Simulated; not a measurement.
# How far is PAW off for TiS?

```
Ti S
1.0
     3.20104    0.00000    0.00000
    -1.60052    2.77218    0.00000
     0.00000    0.00000    3.15195
Ti S
1 1
Direct
  0.66667 0.33333 0.00000
  0.00000 0.00000 0.50000
```

Atom numbers follow the list: Ti1, S2.

Conventional cell: a = 3.201 Å, b = 3.201 Å, c = 3.152 Å, α = 90.00°, β = 90.00°, γ = 120.00°. Around Ti (atom 1) lie 6 S at 2.43 Å. S (atom 2) has 6 Ti at 2.43 Å as nearest neighbours.

Structure from Materials Project entry mp-1018028 (possibly hypothetical), not relaxed further. The listed cell was then made from it by scaling, straining or moving an atom.

All numbers are computed: DFT, PBEsol, PAW with the program's default frozen-core files, scalar-relativistic; DFT, PBEsol, all-electron PAW with datasets made for the crystal, scalar-relativistic; DFT, PBEsol, all-electron LAPW, scalar-relativistic.

For PAW: a Γ-centred 13×13×11 k mesh, Fermi–Dirac smearing of 0.05 eV, cutoff 420 eV, no spin polarisation; the PAW files were made with PBE, and the program remakes their frozen cores for this functional. The crystal-made all-electron datasets (AE datasets) take a cutoff of 360 eV at this cell. LAPW targets a basis error of 0.25 meV/atom. The runs share mesh, smearing and spin set-up. Plane-wave (PAW) pressures include the program's estimate of the Pulay term.

Stress and pressure are positive in compression.

The change that made this cell: volume scaled by 0.9405.

```
       quantity   PAW  AE datasets  LAPW
 pressure (GPa)  3.94         3.95  3.95
stress xx (GPa)  3.34         3.35  3.36
stress zz (GPa)  5.12         5.14  5.14
```

PAW's pressure differs from the LAPW value by -0.02 GPa.

Cost: 3 timed runs behind this (inputs of 2 atoms) took 3.9 to 21 s of wall time each, on one thread of Intel Xeon Platinum 8488C (Sapphire Rapids). Launch command: `dft run input.yaml --threads 1 --pin off --max-ram 2048MiB --backend cpu --events-out ev --progress --plain --runs-dir out`. The hosts were shared with other jobs. The program was a development build.
